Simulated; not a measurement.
Method: DFT PBE, scalar-relativistic, plane waves, PAW, and for the lanthanide a 4f-in-core norm-conserving potential. All cells share a 660 eV cutoff and Γ-centred k meshes spaced at most about 0.3 Å⁻¹ (2π included). No spin polarisation.

Each guess is relaxed in cell and atoms at zero pressure, on a coarse mesh first where it starts far from rest and then on a converged one. The steps can't lower the symmetry of the start, but it can rise. Energies are static (0 K, no zero-point motion).

Two unrelaxed guesses for PrBr3:

A.

```
Pr Br
1.0
     3.84261    2.21853    3.17246
    -3.84261    2.21853    3.17246
     0.00000   -4.43707    3.17246
Pr Br
1 3
Cartesian
  0.0000 0.0000 0.0000
  0.8646 -1.4975 4.7587
  0.8646 1.4975 4.7587
  -1.7292 0.0000 4.7587
```

B.

```
Pr Br
1.0
     0.00000    3.96797    3.96797
     3.96797    0.00000    3.96797
     3.96797    3.96797    0.00000
Pr Br
1 3
Direct
  0.00000 0.00000 0.00000
  0.25000 0.25000 0.25000
  0.75000 0.75000 0.75000
  0.50000 0.50000 0.50000
```

Question: Which guess leads to the lower structure, and by how much?

Answer: A ends lower, by 0.36 eV/atom. A: R32 at 40.6 Å³/atom → R32 at 38.8 Å³/atom; B: Fm-3m at 31.2 Å³/atom → Fm-3m (BiF3 (D0_3) type) at 26.8 Å³/atom. Counting Br atoms around Pr (those within 1.25 times the shortest such distance or 1.15 times the sum of covalent radii, 1.27 where that leaves under three; a plus sign parts nearer from farther groups), the end of A has Pr 6 and the end of B has Pr 8+6. End of A. Conventional cell: a = 6.951 Å, c = 11.127 Å. Around Pr lie 6 Br at 2.95 Å; Br has 2 Pr at 2.95 Å. End of B. Conventional cell: a = 7.545 Å. Pr has 8 Br at 3.27 Å and 6 Br at 3.77 Å; Br on a site of symmetry -43m is surrounded by 4 Br at 3.27 Å, 4 Pr at 3.27 Å and 6 Br at 3.77 Å; Br on a site of symmetry m-3m is surrounded by 8 Br at 3.27 Å and 6 Pr at 3.77 Å.

Shaken at random and relaxed again, the end of A came back. Shaken at random and relaxed again, the end of B falls into a cell with space group Cc (No. 9), 0.41 eV/atom lower, so it is a saddle point or a shallow minimum. Neither end is the lowest form computed: that has space group P6_3/m (No. 176), is reached from a cell as deposited in COD and lies 95 meV/atom below the better end.

Some candidate types were left out of the draw beforehand, so a known form may be missing.

The lanthanide is trivalent by construction, without f bands, f moments or other valences.
